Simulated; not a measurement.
Se:

```xyz
3
Lattice="4.3662 0.0000 0.0000 -2.1831 3.7812 0.0000 0.0000 0.0000 4.9536" Properties=species:S:1:pos:R:3 pbc="T T T"
Se    1.6910    2.9289    0.0000
Se   -0.4921    0.8523    3.3024
Se    0.9841    0.0000    1.6512
```

| Item | Value |
| --- | --- |
| Program | unnamed code |
| Task | relaxation of cell and atoms |
| Functional | PBEsol |
| Dispersion | D3(BJ) |
| Potentials or basis | built-in PAW |
| Cutoff | 420 eV (not typed: the program's choice for these potentials) |
| k mesh | 7 × 7 × 6 |
| Occupations | fermi-dirac, width 0.05 eV |
| Spin | no spin polarisation |

At the start: volume 27.26 Å³/atom.

Task: How do energy, volume and symmetry change on relaxing?

Result: It ends after 7 steps and the volume is 22.39 Å³/atom (-17.9 %); space group P3_121 (No. 152, to 0.05 Å).

The path:
```tsv
step	energy change (eV)	largest force (eV/Å)	volume (Å³)
1	0.0000	0.2813	81.78
2	-0.1222	0.3136	72.78
3	-0.1975	0.1590	67.30
4	-0.2118	0.0018	65.75
5	-0.2158	0.0017	67.33
6	-0.2158	0.0002	67.17
7	-0.2148	0.0000	67.17
```

Final structure:
```
CELL_PARAMETERS angstrom
3.88396 0.00000 0.00000
-1.94198 3.36361 0.00000
0.00000 0.00000 5.14154
ATOMIC_POSITIONS crystal
Se 0.73896 0.73896 0.00000
Se 0.00000 0.26104 0.66667
Se 0.26104 0.00000 0.33333
```

Caveat: the volume moved by over 15 %; the plane-wave basis is chosen anew once the cell has moved, so the energies of steps on either side of that aren't comparable; the volume moved by -18 % from the deposited cell, more than functionals usually miss; the PAW data sets come from PBE, with cores solved anew for the run's functional, which leaves a small shift of forces and pressure.

The PBEsol+D3(BJ) cell relaxation behind this (3 atoms in its input) took 53 s on 2 threads of Intel Xeon at 2.5 GHz (Skylake/Cascade Lake), with a peak memory of 0.4 GiB. The command was `dft run input.yaml --threads 2 --pin off --max-ram 5632MiB --backend cpu --events-out ev --progress --plain --runs-dir out`. The host was shared with other jobs. The program was a development build.
